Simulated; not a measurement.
## Calculated ¹³⁵Ba nuclear quadrupole resonance for Ba2SrWO6

Cell: a Materials Project structure (computed, not necessarily an observed phase), atoms as given.

Space group Pn-3:1 (No. 201); a = 8.7249 Å.

```
site  Wyckoff  site symmetry       x       y       z
 Ba1       2a            23.  0.5000  0.5000  0.5000
 Ba3       6d          222..  0.0000  0.0000  0.5000
  Sr       4c           .-3.  0.7500  0.7500  0.7500
   W       4b           .-3.  0.2500  0.2500  0.2500
   O      24h              1  0.2252  0.2780  0.4720
```

One atom of each set is listed.

The numbers come from a DFT calculation (r2SCAN, plane waves and PAW, scalar-relativistic, 500 eV cutoff, Γ-centred 3×3×3 k-points, Fermi–Dirac smearing 0.02 eV).

¹³⁵Ba: I = 3/2, Q = 153.0 mb (year-2017 value). Static lattice, zero field.

(1) At which frequencies do the ¹³⁵Ba NQR lines lie?

(2) And for ¹³⁷Ba (I = 3/2, Q = 236.0 mb) on Ba3?

## Answers

(1) For I = 3/2 there is one line, ν = (|C_Q|/2)(1 + η²/3)^½. Sites with |C_Q| under 0.05 MHz are left out.

| site | atoms | V_zz (10²¹ V/m²) | C_Q (MHz) | η | line frequencies (MHz) |
| --- | --- | --- | --- | --- | --- |
| Ba3 | 6 | 13.02 | 48.2 | 0.24 | 24.3 |

(2) C_Q scales with Q to 74.3 MHz, with lines at 37.5 MHz.

At this cell the r2SCAN pressure is -6 GPa, so with r2SCAN the cell would shrink if it were relaxed. The entry's cell may itself be off. The largest force is 0.9 eV/Å, so the atoms aren't at the calculated equilibrium and relaxing them would move these values. Without spin–orbit coupling (the program notes it for Ba) the gradients can shift by some per cent, and by up to a factor of two, as the program warns.

Hardware: 1 thread of AMD EPYC 7R43 64-Core Processor (Zen 3) (x86_64; 48 cores open to the job, memory cap 2.5 GiB, no GPU), a shared host with a load of 0.7 a core. Wall time 2.5 min, CPU time 2.5 min, peak memory 2.2 GiB.
